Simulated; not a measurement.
**What DFT gives for BeSO4**

```
CELL_PARAMETERS angstrom
0.00000 4.53114 0.00000
4.53114 0.00000 0.00000
2.26557 2.26557 -3.48161
ATOMIC_POSITIONS crystal
S 0.00000 0.00000 0.00000
Be 0.75000 0.25000 0.50000
O 0.36400 0.00200 0.74000
O 0.99800 0.10400 0.26000
O 0.89600 0.25800 0.74000
O 0.74200 0.63600 0.26000
```

Single point with r2SCAN, no spin polarisation. Cutoff 500 eV, PAW datasets, 7×7×7 Γ-centred k mesh, fermi-dirac filling (width 0.1 eV).

Problem. Metal or insulator? Give the gap.

Solution. The gap is 7.35 eV, indirect (the least direct gap found is 7.50 eV). A semilocal functional usually gives too small a gap.

Problem. What does the stress say?

Solution. The pressure is -5.3 GPa (compression positive), so with the atoms held at these fractions the cell would first shrink; the forces are large, so a full relaxation may end otherwise. The principal stresses -9.8, -3.0, -3.0 GPa differ, so its shape would change too.

Problem. How is the charge shared?

Solution. Bader charges in e: Be +1.77, S +3.98, O -1.44. In the mean S gives up most and O takes most.

Problem. What is the character of the valence top and the conduction bottom?

Solution. Within 0.7 eV of the edges, the states project mainly on O p (98 %) below the gap and on Be s (31 %), S s (24 %) and O s (19 %) above it.

Problem. Is it stable against the elements?

Solution. -1.93 eV an atom against the elements' usual phases (free molecules for gases, crystals otherwise, with no correction for O₂ or N₂), so it is bound against them; other compounds may still compete. Relaxing would lower it.

Problem. Which atom feels the largest force, and which way?

Solution. The largest is on O3 (and as large on other atoms): 2.72 eV/Å, components (0.23, -1.63, -2.16). It makes 22° with the line to a nearest neighbour, S1 at 1.51 Å, pointing towards it.

Origin: a database entry at a rescaled volume. Caveats: forces this large suggest misplaced atoms in the database entry; atoms or cell far from equilibrium.

The run behind this (6 atoms in its input) needed 87 s on one thread (processor not recorded). The program was a development build.
